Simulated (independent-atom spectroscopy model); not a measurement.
**CaBi₂C₂O₈: electron backscattering and penetration**

Material: CaBi₂C₂O₈, density 6.549 g/cm³ (from a cell in the Crystallography Open Database). Simulated by single-scattering Monte Carlo in a thick homogeneous target (6000 tracks per energy, so values carry statistical noise): Dirac partial-wave elastic cross sections of free atoms and continuous slowing down by the Joy-Luo formula, without straggling or secondary electrons. Tracks are followed down to 3 % of the beam energy or 100 eV, whichever is larger.

Input settings:

```yaml
task: "sem"
elements: ["Ca", "Bi", "C", "O"]
counts: [1, 2, 2, 8]
density: 6.549   # g/cm^3
beam_energy: [7, 10, 15]   # keV
tilt: 60   # deg
```

Beam tilt 60° from the normal.

| beam (keV) | backscatter coefficient | mean exit energy / beam energy | depth holding 99 % of tracks (nm) | median deposition depth (nm) | radius holding 90 % of exits (nm) |
| --- | --- | --- | --- | --- | --- |
| 7 | 0.52 | 0.77 | 240 | 60 | 160 |
| 10 | 0.54 | 0.78 | 430 | 110 | 260 |
| 15 | 0.56 | 0.79 | 820 | 210 | 480 |

Run: 0.53 s of CPU time on 1 thread of Intel(R) Xeon(R) Processor @ 2.60GHz (shared host), peak memory 0.87 GiB.
